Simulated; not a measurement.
Here is a calculation.

Contents of input.yaml:

```yaml
crystal:
  lattice:
    - [3.6438946123, 0.0, 0.0]
    - [-1.8219473062, 3.155705303, 0.0]
    - [0.0, 0.0, 5.72849411]
  atoms:
    - { symbol: Cd, position: [0.3333333333, 0.6666666667, 0.99866152] }
    - { symbol: Cd, position: [0.6666666667, 0.3333333333, 0.49866152] }
    - { symbol: O, position: [0.3333333333, 0.6666666667, 0.38623848] }
    - { symbol: O, position: [0.6666666667, 0.3333333333, 0.88623848] }
hamiltonian:
  xc: pbe
  pseudopotentials: { kind: paw }
kpoints:
  mp_grid: { grid: [12, 12, 7] }
scf:
  occupations: { method: fermi_dirac, width: 0.05 }
output:
  forces: true
  stress: true
  eigenvalues: true
```

Potentials or basis: built-in PAW.

Launch:

```console
$ dft run input.yaml --threads 2 --pin off --max-ram 5632MiB --backend cpu --events-out ev --progress --plain --runs-dir out
```

Task: What does it give for the pressure?

Result: 2.5 GPa.

Task: Estimate the band gap on the k mesh.

Result: None (metal or under the smearing width).

Task: What does it give for the largest force?

Result: 0.007 eV/Å.

Forces in eV/Å, atoms in the order of the input:
```
Cd   0.000  0.000 -0.007
Cd   0.000  0.000 -0.007
O    0.000  0.000  0.007
O    0.000  0.000  0.007
```

Caveat: the pressure holds a Pulay correction of +0.4 GPa for the finite cutoff.

Timing: the PBE single point behind this (4 atoms in its input) took 5.6 s of wall time on 2 threads of Arm Neoverse V1, with a peak memory of 0.41 GiB. The host was shared, so the time is rough. The program was a development build.
